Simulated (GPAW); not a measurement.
**Ga: relaxation of cell and atoms with PBEsol+D3(BJ)+ATM**

The system is Ga.

```
Ga
1.0
     3.81696   -2.32663    0.00000
     3.81696    2.32663    0.00000
     0.00000    0.00000    4.48825
Ga
4
Direct
  0.66555 0.00969 0.25000
  0.00969 0.66555 0.75000
  0.33445 0.99031 0.75000
  0.99031 0.33445 0.25000
```

This isn't the form of Ga at room conditions, which is orthorhombic.

```yaml
Program: GPAW 26.7.0
Task: relaxation of cell and atoms
Functional: PBEsol
Dispersion: D3(BJ)+ATM
Potentials_or_basis: PAW data sets generated in the run's folder for this functional
Cutoff: 600 eV
Basis: pw
k_mesh: 6 × 6 × 5
Occupations: fermi-dirac, width 0.05 eV
Spin: no spin polarisation
Maxiter: 150
Optimizer: BFGS
Fmax: 0.02 eV/Å
Max_steps: 60
Convergence: density=1e-05 forces=0.0001
```

```yaml
Relaxed_volume: 19.24 Å³/atom
Relaxed_cell: a = 4.451 Å, b = 4.451 Å, c = 4.471 Å, α = 90.00°, β = 90.00°, γ = 60.34°
Space_group_after_relaxing_to_0.05_Å: Cmcm (No. 63)
Energy_gained_by_relaxing: 7.4 meV/atom
Ionic_steps: 16
Pressure_after_relaxing: 0.0 GPa
Largest_force_after_relaxing: 0.005 eV/Å
Band_gap_on_the_k_mesh: none (metal or under the smearing width)
Dispersion_energy_per_atom: -0.278 eV
```

Forces on the atoms (eV/Å):
```
Ga  -0.002  0.004  0.000
Ga  -0.002 -0.004  0.000
Ga   0.002 -0.004  0.000
Ga   0.002  0.004  0.000
```

Stress tensor (GPa, compression positive):
```
-0.09  0.00  0.00
 0.00  0.01  0.00
 0.00  0.00  0.02
```

The path:
```tsv
step	energy change (eV)	largest force (eV/Å)	pressure (GPa)	volume (Å³)
1	0.0000	0.0399	-1.48	79.72
2	-0.0018	0.0405	-1.37	79.56
3	-0.0152	0.0727	0.47	77.13
4	-0.0158	0.0643	0.37	77.24
5	-0.0195	0.0567	-0.03	77.60
6	-0.0222	0.1017	-0.09	77.55
7	-0.0255	0.1259	0.01	77.25
8	-0.0273	0.0947	0.13	76.99
9	-0.0283	0.0276	0.15	76.92
10	-0.0286	0.0143	0.05	77.03
11	-0.0287	0.0181	-0.03	77.12
12	-0.0288	0.0185	-0.11	77.19
13	-0.0291	0.0155	-0.18	77.24
14	-0.0294	0.0081	-0.20	77.20
15	-0.0296	0.0037	-0.11	77.07
16	-0.0296	0.0047	-0.02	76.96
```

Final structure:
```
Ga
1.0
     3.84788   -2.23687    0.00000
     3.84788    2.23687    0.00000
     0.00000    0.00000    4.47052
Ga
4
Direct
  0.65623 0.02514 0.25000
  0.02514 0.65623 0.75000
  0.34377 0.97486 0.75000
  0.97486 0.34377 0.25000
```

Levels at points of the mesh, in eV from the Fermi level:
| k point | band 4 | band 5 | band 6 | band 7 | band 8 | band 9 |
| --- | --- | --- | --- | --- | --- | --- |
| (0.00, 0.00, 0.00) | -2.38 | -1.96 | -1.42 | 0.46 | 0.95 | 2.06 |
| (0.50, 0.00, 0.00) | -3.39 | -1.37 | -0.47 | -0.45 | -0.31 | 3.56 |
| (0.50, 0.50, 0.00) | -3.04 | -2.02 | -1.95 | 0.39 | 1.01 | 3.45 |

Wall time 8.9 min on 1 thread of Arm Neoverse V1 (shared host), peak memory 0.33 GiB.

Caveat: the real-space grid changes only in steps as the cell moves; pairwise dispersion overbinds metals, which lowers pressure and volume.
